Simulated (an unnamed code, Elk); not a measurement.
# Do Elk and the unnamed code agree on CsBr (Pm-3m)?

```xyz
2
Lattice="4.2860 0.0000 0.0000 0.0000 4.2860 0.0000 0.0000 0.0000 4.2860" Properties=species:S:1:pos:R:3 pbc="T T T"
Cs    0.0000    0.0000    0.0000
Br    2.1430    2.1430    2.1430
```

Cell and positions are as listed in the database, not relaxed. Both programs use PBEsol, scalar-relativistic bands, a 6×6×6 mesh for the density and a 12×12×12 mesh for the levels. Elk 11.2.3 with local patches: APW+lo, RKmax 7.5, extra and conduction local orbitals on the fine mesh. The unnamed code: LAPW with a basis error target of 1 meV/atom.

Q: Elk gives a gap of 4.352 eV and a least direct gap of 4.352 eV on the mesh. What does the unnamed code give?

A: 4.336 and 4.336 eV: differences of -16 and -16 meV.

Q: How do the interband spectra along x compare, as means of ε₂ over windows of 3 eV (independent particles; Gaussian lines of σ = 0.15 eV in the unnamed code, Lorentzian lines of half width 0.11 eV in Elk)?

A: 

```json
{"window (eV)": "3 to 6", "Elk": "0.88", "unnamed code": "0.83", "unnamed code/Elk": "0.94"}
{"window (eV)": "6 to 9", "Elk": "4.01", "unnamed code": "4.24", "unnamed code/Elk": "1.06"}
{"window (eV)": "9 to 12", "Elk": "1.79", "unnamed code": "1.71", "unnamed code/Elk": "0.95"}
{"window (eV)": "12 to 15", "Elk": "3.25", "unnamed code": "3.37", "unnamed code/Elk": "1.04"}
{"window (eV)": "15 to 18", "Elk": "1.22", "unnamed code": "1.18", "unnamed code/Elk": "0.97"}
{"window (eV)": "18 to 21", "Elk": "0.60", "unnamed code": "0.60", "unnamed code/Elk": "1.00"}
{"window (eV)": "21 to 24", "Elk": "0.25", "unnamed code": "0.24", "unnamed code/Elk": "0.96"}
```

Lorentzian tails move some weight between windows, most of all next to a gap or a strong peak.

Q: How do the band masses at Γ compare (mₑ, negative for holes; Cartesian directions; Elk from fits to levels on short lines; the unnamed code from band slopes)?

A: 

| side | direction | branch from the edge | Elk | unnamed code |
| --- | --- | --- | --- | --- |
| valence | 100 | 3 | -0.435 | -0.433 |
| valence | 100 | 2 | -4.1 | -4.08 |
| valence | 100 | 1 | -4.1 | -4.08 |
| conduction | 100 | 1 | 0.299 | 0.299 |
| valence | 110 | 2 | -1.85 | -1.83 |
| valence | 110 | 1 | -4.12 | -4.08 |
| conduction | 110 | 1 | 0.299 | 0.299 |
| conduction | 111 | 1 | 0.299 | 0.299 |

Further branches (10) aren't compared: Elk's levels there step or bend so that two fits differ by over 2.5 %, or its lines don't pass them; those are likely the poorer matches.

Caveats: no spin-orbit coupling on heavy atoms; semilocal gaps are low, and what follows the gap (onsets, screening, light masses) shifts with it; an audit marked the listed cell as up to 0.3 per cent off later refinements; without spin-orbit coupling, bands that meet at the valence top are not the light and heavy holes of experiment.

Run times (inputs of 2 atoms): wall time, on one thread of Arm Neoverse V2 or Intel Xeon Platinum 8488C (Sapphire Rapids). For example: PBEsol band structure in the unnamed code, 60 s. The hosts were shared, so the times are rough. The unnamed code was a development build.
